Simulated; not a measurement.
Crystal: SnS2 (Berndtite-2T).

```
CELL_PARAMETERS angstrom
3.63900 0.00000 0.00000
-1.81950 3.15147 0.00000
0.00000 0.00000 5.86800
ATOMIC_POSITIONS crystal
Sn 0.00000 0.00000 0.00000
S 0.66667 0.33333 0.75000
S 0.33333 0.66667 0.25000
```

| Item | Value |
| --- | --- |
| Program | unnamed code |
| Task | relaxation of cell and atoms |
| Functional | PBEsol |
| Dispersion | D4 |
| Potentials or basis | built-in PAW |
| Cutoff | 420 eV (not typed: the program's choice for these potentials) |
| k mesh | 8 × 8 × 5 |
| Occupations | fermi-dirac, width 0.05 eV |
| Spin | no spin polarisation |

At the start: volume 22.43 Å³/atom.

Where does the relaxation end?

It ends after 6 steps and the volume is 21.67 Å³/atom (-3.4 %); space group P-3m1 (No. 164, to 0.05 Å).

Step by step:
```tsv
step	energy change (eV)	largest force (eV/Å)	volume (Å³)
1	0.0000	0.1075	67.30
2	-0.0055	0.0127	66.25
3	-0.0083	0.0240	65.01
4	-0.0086	0.0116	64.97
5	-0.0086	0.0016	65.01
6	-0.0080	0.0020	65.01
```

Final structure:
```
CELL_PARAMETERS angstrom
3.63548 0.00000 0.00000
-1.81774 3.14842 0.00000
0.00000 0.00000 5.67954
ATOMIC_POSITIONS crystal
Sn 0.00000 0.00000 0.00000
S 0.66667 0.33333 0.74056
S 0.33333 0.66667 0.25944
```

Caveat: the plane-wave basis is chosen anew once the cell has moved, so the energies of steps on either side of that aren't comparable; the PAW data sets come from PBE, with cores solved anew for the run's functional, which leaves a small shift of forces and pressure.

Time and hardware: the PBEsol+D4 cell relaxation behind this (3 atoms in its input) needed 18 s (wall time) on 2 threads of Intel Xeon at 2.5 GHz (Skylake/Cascade Lake), with a peak memory of 0.41 GiB. Launch command: `dft run input.yaml --threads 2 --pin off --max-ram 5632MiB --backend cpu --events-out ev --progress --plain --runs-dir out`. The host was shared with other jobs. The program was a development build.
